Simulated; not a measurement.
# WO3: a short molecular-dynamics run

Aim: set WO3 (a database structure, 8 atoms, not relaxed) in motion for 60 steps of 2 fs at constant energy, with velocities drawn for 300 K, and see how temperature, energy and positions respond.

Method: DFT PBEsol, plane waves, PAW, scalar-relativistic, no spin polarisation.

## Step 1: The structure to begin with

The cell holds 8 atoms (O6W2): a = 5.558 Å, b = 5.558 Å, c = 3.745 Å, α = 90.00°, β = 90.00°, γ = 90.00°.

Structure file:

```xyz
8
Lattice="5.5580 0.0000 0.0000 0.0000 5.5580 0.0000 0.0000 0.0000 3.7450" Properties=species:S:1:pos:R:3 pbc="T T T"
O     1.3895    1.3895    1.7901
O     4.1685    4.1685    1.9549
W     1.3895    1.3895    3.4720
W     4.1685    4.1685    0.2730
O     0.0000    0.0000    0.0000
O     2.7790    0.0000    0.0000
O     2.7790    2.7790    0.0000
O     0.0000    2.7790    0.0000
```

## Step 2: Dynamics

The input, input.yaml:

```yaml
crystal:
  lattice:
    - [5.558, 0.0, 0.0]
    - [0.0, 5.558, 0.0]
    - [0.0, 0.0, 3.745]
  atoms:
    - { symbol: O, position: [0.25, 0.25, 0.478] }
    - { symbol: O, position: [0.75, 0.75, 0.522] }
    - { symbol: W, position: [0.25, 0.25, 0.9271] }
    - { symbol: W, position: [0.75, 0.75, 0.0729] }
    - { symbol: O, position: [0.0, 0.0, 0.0] }
    - { symbol: O, position: [0.5, 0.0, 0.0] }
    - { symbol: O, position: [0.5, 0.5, 0.0] }
    - { symbol: O, position: [0.0, 0.5, 0.0] }
kpoints:
  mp_grid: { grid: [3, 3, 4] }
magnetization:
  spin_polarized: false
scf:
  occupations: { method: gaussian, width: 0.1 }
hamiltonian:
  pseudopotentials: { kind: paw }
  xc: pbesol
basis:
  ecutwfc: 420
md:
  timestep: 2.0
  n_steps: 60
  ensemble: nve
  temperature: 300.0
  initial_velocities: maxwell_boltzmann
  seed: 501957
```

On the command line:

```console
$ dft run input.yaml --threads 2 --pin off --max-ram 2560MiB --backend cpu --events-out ev --progress --plain --runs-dir out
```

What it wrote, cut to the lines that bear on the results:

```text
Warning: md: disabling space-group detection — thermal motion breaks the input geometry's symmetry, so no spatial operation reduces the k-mesh or symmetrises the density; time reversal is kept, so that k and −k are solved as one point where they differ and the mesh holds both, and exact [...]
Warning: RAYON_NUM_THREADS=2 ignored (pool sized by the plan → 2); use --threads N
[...]
Pseudopotentials: kind: paw
Pseudopotential: O, paw, valence charge 6, recommended cutoff 420 eV (normal), O.paw
Pseudopotential: W, paw, valence charge 14, recommended cutoff 420 eV (normal), W.paw
Functional definition: PBEsol
[...]
Crystal: 8 atoms, lattice volume = 115.688 Å³
Basis set: ecut = 420 eV, 2265 PW (Γ), exchange–correlation on 80×80×54 points (8 copies of the dense FFT grid, shifted against one another)
Bands: 40, of which v1, the nominal top of the filled ones, is band 32 counted from 1 (31 counted from 0)
Symmetry: 1 space group operations
k-points: 19 of 36 (time reversal used)
[...]
SCF iter   1: F=—  HF=-23879.190163 eV  |F-HF|=—  |Δ(HF+E_count)|=         —  Δρ=1.82e-2  dr2=3.67e-1  ethr=1.77e-3  ⟨swp⟩=5.8  Hψ=3017  notcnv=0  defer=1
[...]
md step     0: t =     0.00 fs  T =   300.0 K  F+E_penalty+E_count = -23879.12647197 eV  E_kin = 0.271446 eV  conserved = -23878.85502597 eV  (11 SCF iters)
[...]
md step     1: t =     2.00 fs  T =   293.4 K  F+E_penalty+E_count = -23879.12025302 eV  E_kin = 0.265513 eV  conserved = -23878.85474017 eV  (10 SCF iters)
[...]
SCF iter   9: F=-23879.143003 eV  HF=-23879.143003 eV  |F-HF|=1.16e-8  |Δ(HF+E_count)|=   5.38e-9  Δρ=2.31e-6  dr2=7.08e-9  ethr=1.25e-11  ⟨swp⟩=3.9  Hψ=3183  notcnv=0
[...]
```

## Step 3: The log goes on

The log, continued, cut to the lines that bear on the results:

```text
md step     2: t =     4.00 fs  T =   317.9 K  F+E_penalty+E_count = -23879.14300343 eV  E_kin = 0.287600 eV  conserved = -23878.85540336 eV  (9 SCF iters)
[...]
md step    16: t =    32.00 fs  T =   867.2 K  F+E_penalty+E_count = -23879.64350251 eV  E_kin = 0.784684 eV  conserved = -23878.85881861 eV  (7 SCF iters)
[...]
md step    30: t =    60.00 fs  T =   771.2 K  F+E_penalty+E_count = -23879.55355135 eV  E_kin = 0.697801 eV  conserved = -23878.85575046 eV  (9 SCF iters)
[...]
md step    44: t =    88.00 fs  T =  1213.3 K  F+E_penalty+E_count = -23879.95711531 eV  E_kin = 1.097798 eV  conserved = -23878.85931720 eV  (6 SCF iters)
[...]
md step    58: t =   116.00 fs  T =   981.8 K  F+E_penalty+E_count = -23879.74394003 eV  E_kin = 0.888384 eV  conserved = -23878.85555652 eV  (5 SCF iters)
[...]
md step    60: t =   120.00 fs  T =  1043.5 K  F+E_penalty+E_count = -23879.80042070 eV  E_kin = 0.944186 eV  conserved = -23878.85623421 eV  (11 SCF iters)
SCF converged after 11 iterations
Free energy (F): -23879.800421 eV
[...]
E sigma→0 (E₀):  -23879.800421 eV
Fermi energy:    6.001994 eV
[...]
--- Forces (eV/Å), atoms counted from 1 ---
  atom   1  O     -1.06235627    -0.04193342    -0.43282176
  atom   2  O     -0.77836023     0.01471723     1.00901336
  atom   3  W      1.57527502    -1.68392496    -0.08615135
  atom   4  W      1.52144612     1.45340848     0.64561807
  atom   5  O     -1.49343154    -0.99237763    -0.18015072
  atom   6  O     -0.08208268    -0.30384981     0.04206917
  atom   7  O      1.02526274     1.28410141    -0.20466632
  atom   8  O     -0.70574177     0.26986941    -0.79290960
[...]
--- MD trajectory: 60 steps, t = 0.0 → 120.0 fs ---
  final state: T = 1043.5 K   F+E_penalty+E_count = -23879.80042070 eV   E_kin = 0.944186 eV
  conserved energy: peak-to-peak 8.631e-3 eV (1.079e-3 eV/atom) over 120.0 fs
```

Wall time 4.7 min (2 threads of AMD EPYC 7R43 (Zen 3), shared host); peak memory 0.47 GiB.

## Step 4: What the atoms did

The trajectory, every 3 steps (energies from step 0); msd is the mean square displacement from the start, the centre of mass held:

| time (fs) | T (K) | potential energy change (meV/atom) | total energy change (meV/atom) | msd W (Å²) | msd O (Å²) |
| --- | --- | --- | --- | --- | --- |
| 0.0 | 300 | 0.0 | 0.00 | 0.000 | 0.000 |
| 6.0 | 362 | -7.2 | -0.20 | 0.000 | 0.002 |
| 12.0 | 443 | -16.4 | -0.27 | 0.000 | 0.007 |
| 18.0 | 447 | -16.6 | 0.03 | 0.001 | 0.015 |
| 24.0 | 635 | -38.0 | -0.15 | 0.003 | 0.025 |
| 30.0 | 849 | -62.6 | -0.50 | 0.005 | 0.037 |
| 36.0 | 860 | -63.5 | -0.13 | 0.009 | 0.053 |
| 42.0 | 1056 | -85.9 | -0.41 | 0.013 | 0.066 |
| 48.0 | 1174 | -99.7 | -0.76 | 0.019 | 0.079 |
| 54.0 | 893 | -67.2 | -0.13 | 0.026 | 0.095 |
| 60.0 | 771 | -53.4 | -0.09 | 0.035 | 0.107 |
| 66.0 | 952 | -74.0 | -0.22 | 0.045 | 0.112 |
| 72.0 | 1179 | -100.3 | -0.88 | 0.056 | 0.112 |
| 78.0 | 938 | -72.2 | -0.07 | 0.068 | 0.109 |
| 84.0 | 954 | -74.0 | -0.02 | 0.080 | 0.096 |
| 90.0 | 1317 | -115.7 | -0.67 | 0.094 | 0.074 |
| 96.0 | 1290 | -112.5 | -0.52 | 0.110 | 0.058 |
| 102.0 | 973 | -75.9 | 0.12 | 0.127 | 0.048 |
| 108.0 | 934 | -71.9 | -0.18 | 0.144 | 0.041 |
| 114.0 | 972 | -76.1 | -0.14 | 0.162 | 0.035 |
| 120.0 | 1044 | -84.2 | -0.15 | 0.181 | 0.033 |

time (fs), T (K) and a bar:
```
      0.0        300 
      6.0        362 ##
     10.0        435 ####
     16.0        434 ####
     20.0        486 #####
     26.0        723 ############
     32.0        867 ################
     36.0        860 ################
     42.0       1056 #####################
     46.0       1196 #########################
     52.0        992 ####################
     58.0        779 ##############
     62.0        797 ##############
     68.0       1059 ######################
     74.0       1141 ########################
     78.0        938 ##################
     84.0        954 ###################
     88.0       1213 ##########################
     94.0       1358 ##############################
    100.0       1066 ######################
    104.0        923 ##################
    110.0        954 ###################
    114.0        972 ###################
    120.0       1044 #####################
```

## Step 5: Snapshots as a file

Extended XYZ, with forces in eV/Å:

```xyz
8
Lattice="5.558 0.000 0.000 0.000 5.558 0.000 0.000 0.000 3.745" Properties=species:S:1:pos:R:3:forces:R:3 pbc="T T T" time_fs=16.0 T=434 dE=-0.1215
O     1.423    1.246    1.709   -0.140    0.083    1.165
O     4.157    4.126    2.053    0.198   -0.230   -2.245
W     1.376    1.390    3.501    0.221    1.196    0.591
W     4.166    4.190    0.258   -0.982    1.257   -0.854
O    -0.013   -0.062   -0.012    0.211   -0.262    0.239
O     2.872    0.063    0.000    0.214   -1.224    0.257
O     2.813    2.766   -0.080   -0.407   -0.121    0.576
O     0.042    2.723   -0.078    0.685   -0.699    0.271
8
Lattice="5.558 0.000 0.000 0.000 5.558 0.000 0.000 0.000 3.745" Properties=species:S:1:pos:R:3:forces:R:3 pbc="T T T" time_fs=30.0 T=849 dE=-0.5004
O     1.439    1.128    1.691    0.017    0.151    1.533
O     4.171    4.057    1.961    0.372   -0.705    0.741
W     1.369    1.402    3.540    2.051    0.224   -0.019
W     4.154    4.222    0.229   -0.536    1.021   -2.425
O     0.005   -0.146    0.000    0.729   -0.133   -0.147
O     2.976   -0.020    0.028   -0.558   -0.473   -0.052
O     2.796    2.734   -0.088   -0.672   -1.017    0.191
O     0.135    2.613   -0.117   -1.404    0.932    0.176
8
Lattice="5.558 0.000 0.000 0.000 5.558 0.000 0.000 0.000 3.745" Properties=species:S:1:pos:R:3:forces:R:3 pbc="T T T" time_fs=44.0 T=1150 dE=-0.7753
O     1.455    1.028    1.828   -0.070    0.175   -0.826
O     4.219    3.915    1.921   -0.360   -0.058    0.584
W     1.379    1.416    3.580    0.163   -0.026    0.823
W     4.143    4.257    0.178    3.650   -2.204   -1.476
O     0.084   -0.250    0.005   -0.959   -0.359    0.246
O     2.964   -0.101    0.048   -2.280    1.770   -0.169
O     2.717    2.608   -0.067    0.801    0.600    0.339
O     0.088    2.585   -0.131   -0.945    0.103    0.480
8
Lattice="5.558 0.000 0.000 0.000 5.558 0.000 0.000 0.000 3.745" Properties=species:S:1:pos:R:3:forces:R:3 pbc="T T T" time_fs=60.0 T=771 dE=-0.4271
O     1.449    0.952    1.891   -0.727    0.922   -0.650
O     4.218    3.766    1.946   -0.822    1.481   -0.822
W     1.391    1.432    3.635   -1.216    0.688    0.639
W     4.163    4.277    0.101   -1.882   -2.386    0.101
O     0.066   -0.386    0.040    0.697    1.973    0.079
O     2.769   -0.073    0.055    2.494   -2.028    0.095
O     2.729    2.558    0.002   -0.259    0.816    0.045
O    -0.071    2.560   -0.075    1.716   -1.467    0.513
8
Lattice="5.558 0.000 0.000 0.000 5.558 0.000 0.000 0.000 3.745" Properties=species:S:1:pos:R:3:forces:R:3 pbc="T T T" time_fs=76.0 T=1046 dE=-0.6787
O     1.363    1.002    1.861    0.540    0.727    0.720
O     4.118    3.812    1.879    0.511    0.705    0.689
W     1.390    1.453    3.698    1.302   -2.165    0.149
W     4.170    4.266    0.023    2.137   -3.195    0.073
O     0.092   -0.293    0.086   -1.051   -0.356   -0.516
O     2.840   -0.246    0.067   -1.501    2.315   -0.336
O     2.723    2.619    0.074   -0.376   -0.142   -0.528
O    -0.040    2.375    0.046   -1.562    2.111   -0.252
8
Lattice="5.558 0.000 0.000 0.000 5.558 0.000 0.000 0.000 3.745" Properties=species:S:1:pos:R:3:forces:R:3 pbc="T T T" time_fs=90.0 T=1317 dE=-0.9259
O     1.335    1.136    1.910    0.641    0.092    0.472
O     4.076    3.947    1.883    0.658   -0.218    0.415
W     1.396    1.454    3.756   -1.196   -0.849    0.151
W     4.187    4.225   -0.043    0.492    0.418    0.428
O     0.044   -0.211    0.070   -1.258   -1.448   -0.420
O     2.818   -0.208    0.042    0.111    0.651   -0.127
O     2.668    2.666    0.079    0.335    0.176   -0.339
O    -0.116    2.400    0.126    0.216    1.178   -0.581
8
Lattice="5.558 0.000 0.000 0.000 5.558 0.000 0.000 0.000 3.745" Properties=species:S:1:pos:R:3:forces:R:3 pbc="T T T" time_fs=104.0 T=923 dE=-0.5629
O     1.368    1.283    1.999   -0.639   -0.353   -1.093
O     4.100    4.061    1.910   -0.327   -0.573   -1.689
W     1.398    1.444    3.816    0.526    0.223    0.304
W     4.208    4.181   -0.104   -2.426   -0.607    1.738
O    -0.092   -0.234    0.014    2.470    2.156    0.345
O     2.759   -0.059    0.008   -0.161   -0.026    0.496
O     2.629    2.719    0.051   -0.659   -0.367    0.278
O    -0.201    2.572    0.146    1.216   -0.453   -0.378
8
Lattice="5.558 0.000 0.000 0.000 5.558 0.000 0.000 0.000 3.745" Properties=species:S:1:pos:R:3:forces:R:3 pbc="T T T" time_fs=120.0 T=1044 dE=-0.6739
O     1.321    1.410    1.965   -1.062   -0.042   -0.433
O     4.084    4.122    1.787   -0.778    0.015    1.009
W     1.404    1.431    3.887    1.575   -1.684   -0.086
W     4.215    4.131   -0.155    1.521    1.453    0.646
O    -0.054   -0.093   -0.024   -1.493   -0.992   -0.180
O     2.685    0.099    0.027   -0.082   -0.304    0.042
O     2.553    2.785    0.043    1.025    1.284   -0.205
O    -0.174    2.743    0.102   -0.706    0.270   -0.793
```

## Step 6: Results

```
                             quantity                            value
                               length                 60 steps of 2 fs
     temperature, first and last step                   300 and 1044 K
             temperature, second half  mean 1036 K, from 771 to 1369 K
        potential energy, second half      -84 meV/atom from the start
   largest change of the total energy                    0.88 meV/atom
mean square displacement, second half              W 0.099, O 0.075 Å²
```

**Reading.** The temperature starts at 300 K and averages 1036 K in the second half, where it ranges from 771 to 1369 K; the start was no minimum (force components up to 4.3 eV/Å), and the potential energy that it sheds (84 meV/atom) turns into motion. The total energy strays from its start by at most 0.88 meV/atom, 0.9 % of the mean kinetic energy, which is good for a step of 2 fs. The farthest move is 0.45 Å, against a mean nearest distance of 1.8 Å at the start: no atom has changed site so far. Averages from a run of 120 fs with 8 atoms are rough.
